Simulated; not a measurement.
## TlI under strain

Method: DFT LDA, scalar-relativistic, plane waves, PAW. (420 eV cutoff, 8×8×8 k-mesh, Gaussian smearing of 0.02 eV, no spin polarisation)

Reference structure (relaxed):

```yaml
crystal:
  lattice:
    - [4.06380, 0.00000, 0.00000]
    - [0.00000, 4.06380, 0.00000]
    - [0.00000, 0.00000, 4.06380]
  atoms:
    - { symbol: Tl, position: [0.00000, 0.00000, 0.00000] }
    - { symbol: I, position: [0.50000, 0.50000, 0.50000] }
```

Deformation: uniaxial strain along a, with the lengths of b and c and the atoms relaxed and the angles held, all within the symmetry that the strain leaves. Energies are extrapolated to zero smearing. Gaps are Kohn–Sham gaps over the whole zone.

Spin-orbit coupling is left out, which matters for the bands and energies of heavy elements.

| strain (%) | ΔE (meV/atom) | a (Å) | b (Å) | c (Å) | gap (eV) |
| --- | --- | --- | --- | --- | --- |
| -6.0 | 14.9 | 3.820 | 4.135 | 4.135 | 0.65 |
| -4.0 | 6.3 | 3.901 | 4.111 | 4.111 | 0.79 |
| -2.0 | 1.5 | 3.983 | 4.087 | 4.087 | 0.94 |
| +0.0 | 0.0 | 4.064 | 4.064 | 4.064 | 1.09 |
| +2.0 | 1.4 | 4.145 | 4.039 | 4.039 | 1.03 |
| +4.0 | 5.5 | 4.226 | 4.016 | 4.016 | 0.96 |
| +6.0 | 12.0 | 4.308 | 3.994 | 3.994 | 0.91 |

What stiffness (1/V) d²E/dε² at zero strain does a cubic fit over all points give?

A cubic fit gives (1/V) d²E/dε² = 36 GPa at zero strain (Young's modulus along this axis, angles held).

How does the free axis b answer a small strain?

Between the innermost points its strain is -0.29 times the applied one.

How fast does the gap move with strain on either side?

75 meV per percent on the compressed side and -34 meV per percent on the stretched side; it is indirect at -2.0 %, indirect at zero and indirect at +2.0 %.

Timing: 14 of the runs behind this (inputs of 2 atoms) took 3.2 to 24 s of wall time each (median 12 s), on one thread of Arm Neoverse V1. Among them: LDA single point, 3.2 s; LDA cell relaxation (6 runs), 20 to 24 s each. Launch command: `dft run input.yaml --threads 1 --pin off --max-ram 2560MiB --backend cpu --events-out ev --progress --plain --runs-dir out`. The times give a sense of scale, and aren't a controlled comparison. The hosts were shared, and the program was a development build.
